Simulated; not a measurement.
Runs of the program on SnSe. The cell holds a slab with vacuum, 4 atoms: a = 4.285 Å, b = 4.285 Å, c = 10.991 Å, α = 90.00°, β = 90.00°, γ = 90.00°.

```tsv
task	level	cell	cutoff (eV)	basis error allowed	gap on the mesh (eV)	largest force (eV/Å)
band structure	r2SCAN	as given	239	0.002 eV/atom	-	0.02
single point	PBE	atoms moved at random, drawn with an rms of 0.05 Å	274	0.001 eV/atom	1.51	0.68
single point	PBE	as given	260	0.001 eV/atom	(a)	(b)
band structure	LDA	as given	239	0.002 eV/atom	-	0.24
band structure	PBEsol	as given	239	0.002 eV/atom	-	0.11
```

Alike in all rows: potentials or basis all-electron LAPW, scalar-relativistic; no spin polarisation; k mesh 6 × 6 × 3; smearing fermi-dirac 0.05 eV.

Task: Estimate the missing entries.

Result: (a) 1.53; (b) 0.25.

Caveats: spin-orbit coupling is left out, which moves the levels of the heavy elements.

A k mesh can miss the band edges, and the runs leave out spin-orbit coupling on Se, Sn.

Run times: 5 timed runs behind this (inputs of 4 atoms) took 25 s to 2.5 min of wall time each (median 56 s), on 2 threads of Arm Neoverse V2. The hosts were shared, so the times are rough. The program was a development build.
